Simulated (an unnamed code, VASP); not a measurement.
This is a calculation of CuCl for the unnamed code.

input.yaml

```yaml
crystal:
  lattice:
    - [3.8301816851, 0.0, 0.0]
    - [-1.9150908425, 3.3170346404, 0.0]
    - [0.0, 0.0, 6.288942818]
  atoms:
    - { symbol: Cu, position: [0.6666666667, 0.3333333333, 0.5] }
    - { symbol: Cu, position: [0.3333333333, 0.6666666667, 0.0] }
    - { symbol: Cl, position: [0.6666666667, 0.3333333333, 0.885] }
    - { symbol: Cl, position: [0.3333333333, 0.6666666667, 0.385] }
hamiltonian:
  xc: pbesol
  pseudopotentials: { kind: paw }
kpoints:
  mp_grid: { grid: [8, 8, 4] }
scf:
  occupations: { method: fermi_dirac, width: 0.05 }
output:
  forces: true
  stress: true
  eigenvalues: true
```

Potentials or basis: unnamed-code PAW.

Command:

```console
$ dft run input.yaml --threads 1 --pin off --max-ram 3584MiB --backend cpu --events-out ev --progress --plain --runs-dir out
```

**Question.** Translate it to VASP 6.6.1. Potentials there: VASP PAW PBE potentials, release 64 (Cu, Cl).

**Answer.** As run (the cutoff follows the program's own potentials):

File INCAR:

```
SYSTEM = CuCl
  PREC = Accurate
  ENCUT = 520
  EDIFF = 1E-7
  ISMEAR = -1
  SIGMA = 0.05
  LREAL = .False.
  LASPH = .True.
  NELM = 100
  ALGO = Normal
  ISIF = 2
  LWAVE = .False.
  LCHARG = .False.
  GGA = PS
  NBANDS = 26
```

Contents of KPOINTS:

```
Automatic mesh
0
Gamma
  8 8 4
  0 0 0
```

POSCAR

```
CuCl
1.0
    3.8301816851      0.0000000000      0.0000000000
   -1.9150908425      3.3170346404      0.0000000000
    0.0000000000      0.0000000000      6.2889428180
Cu Cl
2 2
Direct
    0.6666666667      0.3333333333      0.5000000000
    0.3333333333      0.6666666667      0.0000000000
    0.6666666667      0.3333333333      0.8850000000
    0.3333333333      0.6666666667      0.3850000000
```

Potentials or basis: VASP PAW PBE potentials, release 64 (Cu, Cl).

Run with:

```bash
$ cat potpaw_PBE.64/Cu/POTCAR potpaw_PBE.64/Cl/POTCAR > POTCAR
$ mpirun -np 1 vasp_std > vasp.out
```

Both were run:

|  | VASP | unnamed code | unnamed code less VASP |
| --- | --- | --- | --- |
| gap on the k mesh at the Fermi level (eV) | 0.43 | 0.43 | 0.000 |
| least direct gap on the mesh (eV) | 0.43 | 0.43 | 0.000 |
| pressure (GPa) | -3.6 | -3.7 | -0.18 |
| largest component of the traceless stress (GPa) | 0.54 | 0.51 | -0.032 |
| rms of the force components (eV/Å) | 0.048 | 0.046 | -0.0022 |

Atom by atom the forces differ by 0.002 eV/Å (rms over components). The two sets of potentials don't hold the same shells in valence.

Caveats: the PAW data sets were made with another functional, which shifts forces and pressure a little (VASP); the PAW data sets come from PBE, with cores solved anew for the run's functional, which leaves a small shift of forces and pressure (unnamed code).

Time and hardware:

|  | unnamed code | VASP |
| --- | --- | --- |
| wall time | 6.4 s | not given |
| run on | 1 thread | 1 core |
| processor | Intel Xeon at 2.3 GHz | Intel Xeon Platinum 8488C (Sapphire Rapids) |
| launch command | `dft run input.yaml --threads 1 --pin off --max-ram 3584MiB --backend cpu --events-out ev --progress --plain --runs-dir out` | `mpirun -np 1 vasp_std > vasp.out` |

Each time is that of a single run on a shared host, so it is rough. A time includes anything else that the run computed. The unnamed code was a development build.
